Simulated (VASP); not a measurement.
Write the native input for VASP 6.6.1 that does the following.

```yaml
Task: single point
Functional: LDA
Potentials_or_basis: VASP PAW LDA potentials, release 64 (Ag, Pd)
Cutoff: 520 eV
k_mesh: 21 × 21 × 21
Occupations: gaussian, width 0.15 eV
Spin: no spin polarisation
Dipole_correction: no
Further_INCAR_settings: ALGO = Fast; EDIFF = 1e-07; NBANDS = 18
```

The structure of AgPd lies in POSCAR:

```
AgPd
1.0
    1.4119428162      0.8151855650      4.6343553347
   -1.4119428162      0.8151855650      4.6343553347
    0.0000000000     -1.6303711301      4.6343553347
Ag Pd
1 1
Direct
    0.0000000000      0.0000000000      0.0000000000
    0.5000000000      0.5000000000      0.5000000000
```

The cell comes from a database or a generator and needn't be the stable form of this composition.

The input as run:

INCAR

```
SYSTEM = AgPd
ALGO = Fast ; EDIFF = 1E-7
ENCUT = 520 ; GGA = CA
ISIF = 2 ; ISMEAR = 0
LASPH = .True. ; LCHARG = .False.
LREAL = .False. ; LWAVE = .False.
NBANDS = 18 ; NELM = 100
PREC = Accurate ; SIGMA = 0.15
```

KPOINTS

```
k-points
0
Gamma
  21 21 21
  0 0 0
```

Potentials or basis: VASP PAW LDA potentials, release 64 (Ag, Pd).

Command:

```console
$ cat potpaw_LDA.64/Ag/POTCAR potpaw_LDA.64/Pd/POTCAR > POTCAR
$ mpirun -np 1 vasp_std > vasp.out
```

Results of the run:

```yaml
Pressure: -9.8 GPa
Band_gap_on_the_k_mesh: none (metal or under the smearing width)
```

It took 27 min on 1 thread of Intel(R) Xeon(R) Platinum 8259CL CPU @ 2.50GHz (Skylake/Cascade Lake), with other jobs on the host, peak memory 0.66 GiB.
